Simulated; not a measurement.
## An elastic constant from a strain scan in Sr2HN

All numbers below come from an electronic-structure code, DFT PBE, scalar-relativistic, plane waves, PAW. Settings: plane waves to 420 eV, k-mesh 9×9×9 (Γ-centred), Gaussian smearing 0.05 eV. No spin polarisation. Energies are free energies at this smearing, counted from the undisturbed cell; pressure is positive in compression.

Zero of the scan (relaxed at this level; it needn't be the usual structure):

```
CELL_PARAMETERS angstrom
1.90932 1.10235 6.34537
-1.90932 1.10235 6.34537
0.00000 -2.20470 6.34537
ATOMIC_POSITIONS crystal
Sr 0.76154 0.76154 0.76154
Sr 0.23846 0.23846 0.23846
H 0.00000 0.00000 0.00000
N 0.50000 0.50000 0.50000
```

The cell is strained by ε times the Voigt pattern (0, 0, 0, 0, 1, 0) (xx, yy, zz, yz, xz, xy; engineering shear) with fractional coordinates fixed. The cell holds 4 atoms in V0 = 80.13 Å³. The stress column is τ = (1/V0) dE/dε, got from the stress tensor σ (compression positive) at each point as −det(1 + εP) σ : P(1 + εP)⁻¹, with P the pattern as a tensor.

| ε | ΔE (meV/atom) | τ (GPa) |
| --- | --- | --- |
| -0.0200 | ? | ? |
| -0.0100 | 0.244 | -0.389 |
| 0.0000 | 0.000 | 0.000 |
| 0.0050 | 0.061 | 0.195 |
| 0.0150 | 0.547 | 0.584 |

Task: Which combination of elastic constants does this scan measure, and how large is it?

Result: For small ε, τ = τ0 + Kε with K = pᵀCp, which for this pattern is C55 in the Cartesian frame shown. The parabola through τ at ε = -0.0100, 0 and 0.0050 has slope K = 39 GPa at zero. The energies per cell, E = NΔE, of the same two points give K = 2[E(ε₊)/ε₊ − E(ε₋)/ε₋]/[(ε₊ − ε₋)V0] = 39 GPa, in agreement. These are clamped-ion values.

Task: Predict the withheld row at ε = -0.0200 from the harmonic law, and compare.

Result: ΔE = V0(τ0 ε + Kε²/2)/N = 0.973 meV/atom and τ = -0.78 GPa. The calculation gives 0.973 meV/atom and -0.78 GPa, a miss of 0.01 meV/atom at most, so the harmonic law still holds here.

Forces appear on the atoms along this scan, and letting them relax would lower the energy and soften the response.

Cost: 5 of the runs behind this (PBE single point; inputs of 4 atoms) needed 6.7 to 28 s of wall time each (median 27 s), on one thread (processor not recorded). The program was a development build.
